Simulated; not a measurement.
Choice of functional: LiAg

```
Li Ag
1.0
     3.12274    0.00000    0.00000
     0.00000    3.12274    0.00000
     0.00000    0.00000    3.12274
Li Ag
1 1
Direct
  0.50000 0.50000 0.50000
  0.00000 0.00000 0.00000
```

Atom numbers follow the list: Li1, Ag2.

Structure from Materials Project entry mp-2426 (possibly hypothetical), not relaxed further.

One fixed cell is solved with several functionals by PAW with the default files, scalar-relativistically. A positive pressure means that the functional wants a larger cell.

The PAW files were made with PBE; their cores are remade for each functional.

Settings: a Γ-centred 12×12×12 k mesh, Fermi–Dirac smearing of 0.05 eV, cutoff 420 eV, no spin polarisation; the PAW files were made with PBE, and the program remakes their frozen cores for this functional.

Cutoffs: LDA 420 eV, PBEsol 420 eV, r²SCAN 500 eV, PBE 420 eV.

One of the runs gave P (GPa) = -0.78, lowest level at Γ above −25 eV, from the valence-band top or, without a gap, the Fermi level (eV) = -6.32. Which setting was it?
A. LDA
B. PBEsol
C. PBE
D. r²SCAN

B. The full set:
```
setting  P (GPa)  lowest level at Γ above −25 eV, from the valence-band top or, without a gap, the Fermi level (eV)
    LDA    -3.75                                                                                              -6.31
 PBEsol    -0.78                                                                                              -6.32
 r²SCAN     0.83                                                                                              -6.64
    PBE     2.32                                                                                              -6.31
```

Cost: 4 timed runs behind this (inputs of 2 atoms) needed 2.6 to 13 s of wall time each, on one thread (processor not recorded). The program was a development build.
